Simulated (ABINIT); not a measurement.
The system is SnS2.

```
Sn S
1.0
     3.67585    0.00000    0.00000
    -1.83792    3.18338    0.00000
     0.00000    0.00000   12.33895
Sn S
2 4
Direct
  0.66667 0.33333 0.12501
  0.33333 0.66667 0.62501
  0.00000 0.00000 0.50659
  0.00000 0.00000 0.00659
  0.33333 0.66667 0.24340
  0.66667 0.33333 0.74340
```

Measurements of this composition are mostly on another form, of space group No. 164.

```yaml
Program: ABINIT 10.8.3 (patched build)
Task: relaxation of cell and atoms
Functional: LDA
Potentials_or_basis: JTH PAW LDA v2.0
Cutoff: 599 eV
k_mesh: 5 × 5 × 2
Occupations: fermi-dirac, width 0.05 eV
Spin: no spin polarisation
```

At the start: pressure -2.1 GPa; volume 24.06 Å³/atom.

Q: How do energy, volume and symmetry change on relaxing?

A: Over 12 steps the energy falls by 13.7 meV/atom and the volume is 21.80 Å³/atom (-9.4 %); space group P6_3mc (No. 186, to 0.05 Å).

Step by step:
```csv
step,energy change (eV),largest force (eV/Å),pressure (GPa),volume (Å³)
1,0.0000,0.0746,-2.12,144.39
2,-0.0112,0.0084,-1.62,143.45
3,-0.0267,0.1890,-0.02,140.53
4,-0.0280,0.1777,-0.02,140.38
5,-0.0387,0.0258,-0.10,138.34
6,-0.0404,0.0028,-0.10,137.80
7,-0.0471,0.0865,-0.02,135.47
8,-0.0557,0.0944,0.00,133.99
9,-0.0418,0.1331,1.36,124.04
10,-0.0791,0.0749,-0.30,131.79
11,-0.0814,0.0405,-0.11,131.08
12,-0.0819,0.0037,0.01,130.80
```

Final structure:
```
Sn S
1.0
     3.63879    0.00000    0.00000
    -1.81939    3.15128    0.00000
     0.00000    0.00000   11.40641
Sn S
2 4
Direct
  0.66667 0.33333 0.12509
  0.33333 0.66667 0.62509
  0.00000 0.00000 0.49664
  0.00000 0.00000 0.99664
  0.33333 0.66667 0.25328
  0.66667 0.33333 0.75328
```

Run time: the LDA cell relaxation behind this (6 atoms in its input) took 6.9 min of wall time on one thread of AMD EPYC 9R45 (Zen 5). Launch command: `abinit run.abi > log 2>&1`. The host was shared with other jobs, which can slow a run.
